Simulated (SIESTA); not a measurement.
Crystal: Au.

```
Au
1.0
     0.00000    2.03500    2.03500
     2.03500    0.00000    2.03500
     2.03500    2.03500    0.00000
Au
1
Direct
  0.00000 0.00000 0.00000
```

| Property | Result |
| --- | --- |
| Program | SIESTA 5.4.2 |
| Task | relaxation of cell and atoms |
| Functional | BLYP |
| Potentials or basis | PseudoDojo 0.4 standard (PBE files) |
| Basis | DZP (energy shift 0.003 Ry; two zetas on semicore shells) |
| Grid cutoff | 800 Ry |
| Energy shift | 0.003 Ry |
| k mesh | 11 × 11 × 11 |
| Occupations | fermi-dirac, width 0.05 eV |
| Spin | no spin polarisation |

At the start: pressure 23.8 GPa; volume 16.85 Å³/atom.

**Question.** Where does the relaxation end?

**Answer.** Over 4 steps the energy falls by 165.4 meV/atom and the volume is 19.47 Å³/atom (+15.5 %); space group Fm-3m (No. 225, to 0.05 Å).

The path:
```
step  energy change (eV)  largest force (eV/Å)  pressure (GPa)  volume (Å³)
   1              0.0000                0.0000           23.83        16.85
   2             -0.1563                0.0000            4.61        18.77
   3             -0.1652                0.0000            0.87        19.33
   4             -0.1654                0.0000           -0.06        19.47
```

Final structure:
```
Au
1.0
     0.00000    2.13511    2.13511
     2.13511    0.00000    2.13511
     2.13511    2.13511    0.00000
Au
1
Direct
  0.00000 0.00000 0.00000
```

Caveat: short orbitals over semicore shells can move pressures by several GPa; the volume moved by over 15 %; the potentials were made for another functional, which shifts forces and pressure; the volume moved by +15 % from the deposited cell, more than functionals usually miss; the basis of atomic orbitals isn't converged, which shifts pressures, moduli and gaps.

Time and hardware: the BLYP cell relaxation behind this took 92 s (wall time) on one thread of Intel Xeon Platinum 8259CL (Skylake/Cascade Lake). The host was shared with other jobs.
